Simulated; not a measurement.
# C3N4: a relaxation

Aim: relax the cell and atoms of C3N4.

Program: an electronic-structure code. Level of theory: DFT PBE, scalar-relativistic, plane waves, PAW. These are calculated values, not measurements.

## Step 1: The starting structure

It takes space group P6_3/m (No. 176, hexagonal). The conventional cell has a = 6.451 Å, b = 6.451 Å, c = 2.423 Å, α = 90.00°, β = 90.00°, γ = 120.00°. C (site symmetry m) has 4 N at 1.46 to 1.47 Å as nearest neighbours. Around N (site symmetry m) lie 3 C at 1.46 Å. N (site symmetry -6) is surrounded by 3 C at 1.47 Å.

Coordinates:

```
CELL_PARAMETERS angstrom
6.45053 0.00000 0.00000
-3.22526 5.58632 0.00000
0.00000 0.00000 2.42314
ATOMIC_POSITIONS crystal
C 0.77324 0.59491 0.75000
C 0.40509 0.17834 0.75000
C 0.82166 0.22676 0.75000
C 0.22676 0.40509 0.25000
C 0.59491 0.82166 0.25000
C 0.17834 0.77324 0.25000
N 0.03331 0.70342 0.75000
N 0.29658 0.32989 0.75000
N 0.67011 0.96669 0.75000
N 0.96669 0.29658 0.25000
N 0.70342 0.67011 0.25000
N 0.32989 0.03331 0.25000
N 0.66667 0.33333 0.75000
N 0.33333 0.66667 0.25000
```

The structure comes from the Materials Project (structure only).

(A quick probe on a coarse mesh, which set the mesh and smearing, is not shown.)

## Step 3: Relaxing cell and atoms

File input.yaml:

```yaml
crystal:
  lattice:
    - [6.4505262668, 0.0, 0.0]
    - [-3.2252631334, 5.5863196149, 0.0]
    - [0.0, 0.0, 2.42314]
  atoms:
    - { symbol: C, position: [0.773245, 0.594905, 0.75] }
    - { symbol: C, position: [0.405095, 0.17834, 0.75] }
    - { symbol: C, position: [0.82166, 0.226755, 0.75] }
    - { symbol: C, position: [0.226755, 0.405095, 0.25] }
    - { symbol: C, position: [0.594905, 0.82166, 0.25] }
    - { symbol: C, position: [0.17834, 0.773245, 0.25] }
    - { symbol: "N", position: [0.033307, 0.70342, 0.75] }
    - { symbol: "N", position: [0.29658, 0.329887, 0.75] }
    - { symbol: "N", position: [0.670113, 0.966693, 0.75] }
    - { symbol: "N", position: [0.966693, 0.29658, 0.25] }
    - { symbol: "N", position: [0.70342, 0.670113, 0.25] }
    - { symbol: "N", position: [0.329887, 0.033307, 0.25] }
    - { symbol: "N", position: [0.66666667, 0.33333333, 0.75] }
    - { symbol: "N", position: [0.33333333, 0.66666667, 0.25] }
basis:
  ecutwfc: 420
kpoints:
  mp_grid: { grid: [6, 6, 10] }
hamiltonian:
  xc: pbe
scf:
  occupations: { method: gaussian, width: 0.02 }
output:
  forces: true
  stress: true
  eigenvalues: true
  write_density: true
  write_potential: true
  elf: true
  volumetric_format: npy
relax:
  adjacent_minimum: "off"
  f_tol: 0.005
  max_steps: 80
  cell: { stress_tol: 0.05 }
```

Started as:

```
$ dft run input.yaml --threads 4 --pin off --max-ram 9216MiB --backend cpu --events-out ev --progress --plain --runs-dir out
```

**Question.** What will these runs give? Wanted: relaxed cell; volume; formation energy; gap on the mesh.

As calculated:

| quantity | value |
| --- | --- |
| relaxed cell | a = 6.448 Å, b = 6.448 Å, c = 2.422 Å, α = 90.00°, β = 90.00°, γ = 120.00° |
| space group (0.01 Å) | P6_3/m (No. 176) |
| volume | 6.23 Å³/atom |
| formation energy (elements from runs with the same settings, not shown) | +0.58 eV/atom |
| gap on the mesh | 3.26 eV |

What this shows: Relaxation left the volume within 0.5 % of the start.

These are semilocal Kohn-Sham gaps, which aren't the measured quantity. Such gaps usually fall short of the measured ones.

Wall times with 14 atoms in the input: PBE single point, 1.2 s; PBE cell relaxation, 23 s. They ran on 4 threads of Arm Neoverse V1. This isn't a like-for-like benchmark. The hosts were shared with other jobs. The program was a development build.
